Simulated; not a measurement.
Runs of the program on TaC. It takes space group Fm-3m (No. 225, cubic). The conventional cell has a = 4.446 Å, b = 4.446 Å, c = 4.446 Å, α = 90.00°, β = 90.00°, γ = 90.00°. Ta (site symmetry m-3m) has 6 C at 2.22 Å as nearest neighbours. C (site symmetry m-3m) is surrounded by 6 Ta at 2.22 Å.

```csv
task,level,spin,cell,k mesh,atoms under strain,mesh quality,gap on the mesh (eV),pressure (GPa),relaxed volume (Å³/atom)
elastic constants,LDA,off,as given,7 × 7 × 7,relaxed,not flagged,none,-7.5,-
relaxation of cell and atoms,revPBE+D3(BJ),off,relaxed,10 × 10 × 10,-,not flagged,-,0.0,10.87
relaxation of cell and atoms,revPBE+D4,off,relaxed,10 × 10 × 10,-,not flagged,none,0.0,(a)
relaxation of cell and atoms,RPBE+D4,off,relaxed,10 × 10 × 10,-,not flagged,-,0.0,11.05
single point,HSE06,"SOC, no magnetisation",as given,4 × 4 × 4,-,coarse,none,(b),-
relaxation of cell and atoms,BLYP+D3(BJ),off,relaxed,10 × 10 × 10,-,not flagged,-,0.0,11.00
relaxation of cell and atoms,HSEsol,off,relaxed,5 × 5 × 5,-,coarse,none,0.0,10.84
relaxation of cell and atoms,BLYP+D4,off,relaxed,10 × 10 × 10,-,not flagged,-,0.0,(c)
```

Alike in all rows: potentials or basis built-in PAW; cutoff (eV) 420; smearing fermi-dirac 0.05 eV.

Question: Estimate the missing entries.

Answer: (a) 11.04; (b) 1.5; (c) 11.27.

Caveats: some runs use coarse meshes; the PAW data sets come from PBE, with cores solved anew for the run's functional, which leaves a small shift of forces and pressure; the plane-wave basis is chosen anew once the cell has moved, so the energies of steps on either side of that aren't comparable (some runs); the cell is more than 3 GPa from zero pressure, which shifts response properties (some runs); elastic constants of metals need much finer meshes, so these are rough (some runs); pairwise dispersion overbinds metals, which lowers pressure and volume (some runs); the thresholds are loose for stress (some runs).

A k mesh can miss the band edges, and rows without SOC leave out spin-orbit coupling on Ta.

A gap of «none» marks a metal or a gap under the smearing width.

Runs at the PBE level aren't shown here.

Time and hardware: 8 timed runs behind this (inputs of 2 atoms) took 2.1 to 29 s of wall time each (median 2.9 s), on 2 threads of Arm Neoverse V1 or Arm Neoverse V2. For example: BLYP+D3(BJ) cell relaxation, 2.1 s; LDA elastic-constant run, 2.2 s; revPBE+D3(BJ) cell relaxation, 2.9 s; revPBE+D4 cell relaxation, 2.9 s; HSE06 single point with spin-orbit coupling, 20 s; HSEsol cell relaxation, 29 s. Launch command: `dft run input.yaml --threads 2 --pin off --max-ram 5632MiB --backend cpu --events-out ev --progress --plain --runs-dir out`. Each time covers all that its run computed. The hosts were shared, and the program was a development build.
